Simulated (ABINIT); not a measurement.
InP:

```xyz
4
Lattice="4.1681 0.0000 0.0000 -2.0841 3.6097 0.0000 0.0000 0.0000 6.8400" Properties=species:S:1:pos:R:3 pbc="T T T"
In    0.0000    2.4065    0.0013
In    2.0841    1.2032    3.4213
P     0.0000    2.4065    2.5637
P     2.0841    1.2032    5.9837
```

Measurements of this composition are mostly on another form, of space group No. 216.

Base run:

* Program: ABINIT 10.8.3 (patched build)
* Functional: LDA
* Potentials or basis: JTH PAW PBE v2.0
* Cutoff: 707 eV
* k mesh: 7 × 7 × 4
* Occupations: fermi-dirac, width 0.05 eV
* Spin: no spin polarisation

Its results: band gap on the k mesh 0.41 eV, direct; pressure -2.8 GPa.

**Question.** The run is repeated on the same cell with these changes: functional from LDA to revPBE. What comes out?

**Answer.** Band gap on the k mesh 0.74 eV, direct; pressure 2.7 GPa.

revPBE binds less tightly than LDA, so the same cell stands under more pressure.

Caveats: the PAW data sets were made with another functional, which shifts forces and pressure a little; spin-orbit coupling is left out, which moves the levels of the heavy elements.

Wall times with 4 atoms in the input: LDA single point, 91 s; revPBE single point, 94 s. They ran on one thread of Arm Neoverse V1. Launch command: `abinit run.abi > log 2>&1`. Each time covers all that its run computed. The hosts were shared, so the times are rough.
